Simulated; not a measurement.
The system is ScTe.

```
CELL_PARAMETERS angstrom
4.12200 0.00000 0.00000
-2.06100 3.56976 0.00000
0.00000 0.00000 6.73500
ATOMIC_POSITIONS crystal
Te 0.66667 0.33333 0.75000
Te 0.33333 0.66667 0.25000
Sc 0.00000 0.00000 0.50000
Sc 0.00000 0.00000 0.00000
```

| Property | Result |
| --- | --- |
| Program | unnamed code |
| Task | relaxation of cell and atoms |
| Functional | PBEsol |
| Potentials or basis | built-in PAW |
| Cutoff | 420 eV |
| Density cutoff | 1680 eV |
| k mesh | 8 × 8 × 4 |
| Occupations | fermi-dirac, width 0.15 eV |
| Spin | no spin polarisation |

At the start: pressure 0.0 GPa; volume 24.78 Å³/atom.

Q: Where does the relaxation end?

A: Over 5 steps the energy falls by 5.2 meV/atom and the volume is 24.60 Å³/atom (-0.7 %); space group P6_3/mmc (No. 194, to 0.05 Å).

The path:
| step | energy change (eV) | largest force (eV/Å) | pressure (GPa) | volume (Å³) |
| --- | --- | --- | --- | --- |
| 1 | 0.0000 | 0.0000 | 0.00 | 99.10 |
| 2 | -0.0089 | 0.0000 | -0.13 | 99.10 |
| 3 | -0.0199 | 0.0000 | 0.45 | 97.77 |
| 4 | -0.0206 | 0.0000 | -0.22 | 98.65 |
| 5 | -0.0208 | 0.0000 | -0.01 | 98.38 |

Final structure:
```xyz
4
Lattice="4.0291 0.0000 0.0000 -2.0146 3.4893 0.0000 0.0000 0.0000 6.9977" Properties=species:S:1:pos:R:3 pbc="T T T"
Te    2.0146    1.1631    5.2483
Te    0.0000    2.3262    1.7494
Sc    0.0000    0.0000    3.4989
Sc    0.0000    0.0000    0.0000
```

Time and hardware: the PBEsol cell relaxation behind this (4 atoms in its input) took 15 s (wall time) on 2 threads of Arm Neoverse V2. The host was shared with other jobs. The program was a development build.
